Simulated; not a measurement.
# Tm: energy and pressure over a range of volumes

An exercise on one series of results from a longer session: the logs are not shown, and one member is left open.

Method: DFT r²SCAN, scalar-relativistic.

## The system as given

It takes space group Im-3m (No. 229, cubic). Conventional cell: a = 3.941 Å, b = 3.941 Å, c = 3.941 Å, α = 90.00°, β = 90.00°, γ = 90.00°. Around Tm (site symmetry m-3m) lie 8 Tm at 3.41 Å.

Coordinates:

```
CELL_PARAMETERS angstrom
-1.97055 1.97055 1.97055
1.97055 -1.97055 1.97055
1.97055 1.97055 -1.97055
ATOMIC_POSITIONS crystal
Tm 0.00000 0.00000 0.00000
```

Structure from a Materials Project entry, not relaxed further.

Set-up of the first run:

Contents of input.yaml:

```yaml
crystal:
  lattice:
    - [-1.9371443422, 1.9371443422, 1.9371443422]
    - [1.9371443422, -1.9371443422, 1.9371443422]
    - [1.9371443422, 1.9371443422, -1.9371443422]
  atoms:
    - { symbol: Tm, position: [0.0, 0.0, 0.0] }
kpoints:
  mp_grid: { grid: [12, 12, 12] }
scf:
  occupations: { method: fermi_dirac, width: 0.08 }
hamiltonian:
  xc: r2scan
  pseudopotentials: { kind: all_electron, lapw: { basis_error: 0.0005 } }
output:
  forces: true
  stress: true
  eigenvalues: true
```

Steps of the session up to this table: Volume × 0.95, LAPW; Volume × 0.95, PAW; Volume × 0.95, crystal datasets; Volume × 0.975, LAPW; Volume × 0.975, PAW; Volume × 1.025, LAPW; Volume × 1.025, PAW; Volume × 1.05, LAPW; Volume × 1.05, PAW; Volume × 1.05, crystal datasets.

One table of the session follows, with a row left open; its other results are not shown here.

```
          method  volume (Å³/atom)  pressure (GPa)
            LAPW            29.077            3.92
            LAPW            29.842            3.06
            LAPW            30.607            2.28
            LAPW            31.372               ?
            LAPW            32.137            0.96
             PAW            29.077            3.90
             PAW            29.842            3.03
             PAW            30.607            2.26
             PAW            31.372            1.56
             PAW            32.137            1.00
crystal datasets            29.077            3.92
crystal datasets            30.607            2.28
crystal datasets            32.137            0.95
```

Q: Estimate the row for LAPW, 31.372 from the others.

As computed: pressure (GPa): 1.58. In the column «pressure (GPa)» it lies between PAW, 31.372 (1.56) and PAW, 30.607 (2.26).

Limits of these values: No U acts on the open f shell, so these are results of the method and may differ from the real material's. Warnings in the runs' records: gradients without spin orbit, crystal datasets made, look outside group.

Timing: 13 timed runs behind this needed 9.4 to 20 s of wall time each (median 12 s), on one thread (processor not recorded). The program was a development build.
